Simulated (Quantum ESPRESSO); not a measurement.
A calculation with Quantum ESPRESSO 7.5 of LiMg (ASE script, structure from a POSCAR):

Contents of run.py:

```python
import numpy as np
from ase.calculators.espresso import Espresso, EspressoProfile
from ase.io import read

atoms = read('POSCAR')

input_data = {
    'control': {'calculation': 'scf', 'prefix': 'pwscf', 'outdir': './tmp', 'tprnfor': True, 'tstress': True, 'disk_io': 'nowf'},
    'system': {'ecutwfc': 55.0, 'ecutrho': 440.0, 'nbnd': 10, 'occupations': 'smearing', 'smearing': 'fd', 'degauss': 0.00367493},
    'electrons': {'conv_thr': 8e-10, 'electron_maxstep': 120, 'mixing_beta': 0.5},
}
pseudopotentials = {'Li': 'li_pbe_v1.4.uspp.F.UPF', 'Mg': 'Mg.pbe-n-kjpaw_psl.0.3.0.UPF'}
profile = EspressoProfile(command='pw.x', pseudo_dir='pseudo')
dft = Espresso(profile=profile, input_data=input_data, pseudopotentials=pseudopotentials, kpts=(10, 10, 3), koffset=(0, 0, 0))
atoms.calc = dft

print(f'energy {atoms.get_potential_energy():.8f} eV')
print('forces (eV/A)')
print(np.round(atoms.get_forces(), 6))
print('stress (eV/A^3, Voigt)')
print(np.round(atoms.get_stress(), 8))
print(f'Fermi level {dft.get_fermi_level():.4f} eV')
```

Contents of POSCAR:

```
LiMg
1.0
    3.1362197900      0.0000000000      0.0000000000
   -1.5681099000      2.7160460100      0.0000000000
    0.0000000000      0.0000000000     10.1172254500
Li Mg
2 2
Direct
    0.7036233600      0.3712465600      0.6021381900
    0.3921322700      0.8419950700      0.3674913700
    0.4048589700      0.6395118300      0.8926639500
    0.4993854000      0.1472465300      0.1377064800
```

Potentials or basis: SSSP 1.3 efficiency PBE.

The run is started by

```sh
$ OMP_NUM_THREADS=1 python run.py
```

The cell comes from a database or a generator and needn't be the stable form of this composition.

Question: Write the same calculation in another form: native input, structure typed inline.

Answer: As run:

The input pw.in:

```
&CONTROL
  calculation = 'scf'
  prefix = 'pwscf'
  outdir = './tmp'
  pseudo_dir = './pseudo'
  tprnfor = .true.
  tstress = .true.
  disk_io = 'nowf'
/
&SYSTEM
  ibrav = 0
  nat = 4
  ntyp = 2
  ecutwfc = 55
  ecutrho = 440
  nbnd = 10
  occupations = 'smearing'
  smearing = 'fd'
  degauss = 0.00367493
/
&ELECTRONS
  conv_thr = 8d-10
  electron_maxstep = 120
  mixing_beta = 0.5
/
ATOMIC_SPECIES
Li     6.9400 li_pbe_v1.4.uspp.F.UPF
Mg    24.3050 Mg.pbe-n-kjpaw_psl.0.3.0.UPF
CELL_PARAMETERS angstrom
   3.1362197900    0.0000000000    0.0000000000
  -1.5681099000    2.7160460100    0.0000000000
   0.0000000000    0.0000000000   10.1172254500
ATOMIC_POSITIONS crystal
Li     0.7036233600    0.3712465600    0.6021381900
Li     0.3921322700    0.8419950700    0.3674913700
Mg     0.4048589700    0.6395118300    0.8926639500
Mg     0.4993854000    0.1472465300    0.1377064800
K_POINTS automatic
10 10 3 0 0 0
```

Potentials or basis: SSSP 1.3 efficiency PBE.

Command:

```console
$ OMP_NUM_THREADS=1 pw.x -in pw.in > pw.out
```

Both were run:

|  | ASE script, structure from a POSCAR | native input, structure typed inline |
| --- | --- | --- |
| Pressure | 1.1 GPa | 1.1 GPa |
| Largest force | 0.777 eV/Å | 0.777 eV/Å |
| Band gap on the k mesh | none (metal or under the smearing width) | none (metal or under the smearing width) |

Keys that steer only the numerical path or the files written may differ.

Run times: two timed runs behind this (PBE single point; inputs of 4 atoms) took 1.8 min of wall time each, on one thread of Intel Xeon Platinum 8488C (Sapphire Rapids). The hosts were shared with other jobs.
